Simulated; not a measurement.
Mg3Si2O9H4 (P31m) from a database of computed structures, relaxed with r2SCAN+rVV10. Space group P31m (No. 157), trigonal; conventional cell a = 5.302 Å, c = 7.216 Å, 9.76 Å³ an atom. Mg has 6 O at 2.01–2.13 Å; Si has 4 O at 1.59–1.65 Å; H has 1 O at 0.96 Å; O has 1 H at 0.96 Å and 3 Mg at 2.09 Å; O has 1 Si at 1.59 Å and 3 Mg at 2.13 Å; O has 2 Si at 1.65 Å; O has 1 H at 0.96 Å and 3 Mg at 2.01–2.02 Å.

```cif
data_structure
_symmetry_space_group_name_H-M 'P31m'
_symmetry_Int_Tables_number 157
_cell_length_a 5.3019
_cell_length_b 5.3019
_cell_length_c 7.2159
_cell_angle_alpha 90.000
_cell_angle_beta 90.000
_cell_angle_gamma 120.000
_cell_volume 175.66
loop_
_atom_site_label
_atom_site_type_symbol
_atom_site_symmetry_multiplicity
_atom_site_Wyckoff_symbol
_atom_site_fract_x
_atom_site_fract_y
_atom_site_fract_z
_atom_site_occupancy
Mg1 Mg 3 c 0.33162 0.00000 0.45938 1
Si1 Si 2 b 0.33333 0.66667 0.07568 1
H1 H 1 a 0.00000 0.00000 0.17027 1
H2 H 3 c 0.34734 0.34734 0.72649 1
O1 O 1 a 0.00000 0.00000 0.30315 1
O2 O 2 b 0.33333 0.66667 0.29646 1
O3 O 3 c 0.50758 0.00000 0.99187 1
O4 O 3 c 0.66557 0.00000 0.59366 1
```

3 runs of a plane-wave code on this cell differ in the functional (and in the settings that go with it). Levels are in eV from each run's valence top; v1 is the last filled band, c1 the first empty one.

Run A, mean stress +0.8 GPa (compression positive):

| point | v4 | v3 | v2 | v1 | c1 | c2 |
| --- | --- | --- | --- | --- | --- | --- |
| Γ | -0.73 | -0.73 | 0.00 | 0.00 | 5.09 | 8.01 |
| M | -0.86 | -0.47 | -0.42 | -0.37 | 7.26 | 7.63 |
| K | -1.02 | -0.38 | -0.31 | -0.31 | 7.53 | 8.38 |

Run B, mean stress +0.9 GPa (compression positive):

| point | v4 | v3 | v2 | v1 | c1 | c2 |
| --- | --- | --- | --- | --- | --- | --- |
| Γ | -0.72 | -0.72 | 0.00 | 0.00 | 6.28 | 9.15 |
| M | -0.87 | -0.50 | -0.45 | -0.39 | 8.53 | 8.83 |
| K | -1.04 | -0.41 | -0.32 | -0.32 | 8.81 | 9.60 |

Run C, mean stress +0.8 GPa (compression positive):

| point | v4 | v3 | v2 | v1 | c1 | c2 |
| --- | --- | --- | --- | --- | --- | --- |
| Γ | -0.72 | -0.72 | 0.00 | 0.00 | 7.03 | 9.93 |
| M | -0.87 | -0.50 | -0.45 | -0.39 | 9.30 | 9.60 |
| K | -1.05 | -0.41 | -0.32 | -0.32 | 9.59 | 10.37 |

Task: Match the runs to r2SCAN, HSE06, PBE0.

Result: A is r2SCAN, B is HSE06, C is PBE0. In order of the gap: r2SCAN 5.09, HSE06 6.28, PBE0 7.03 eV.

Calculated for a static, non-magnetic cell.

The program warns that its thresholds are loose for a hybrid's stress.

The meshes of the hybrids are coarse, so their gaps aren't converged to the digits shown.

Run times: 6 timed runs behind this (inputs of 18 atoms) took 7.5 to 84 s of wall time each (median 19 s), on one NVIDIA H100 GPU, with 2 threads of AMD EPYC 7R13 (Zen 3). For example: PBE band structure, 7.5 s; r2SCAN single point, 8.6 s; r2SCAN+rVV10 relaxation, 21 s; HSE06 single point, 80 s; PBE0 single point, 84 s. This isn't a like-for-like benchmark. The hosts were shared with other jobs. The program was a development build.
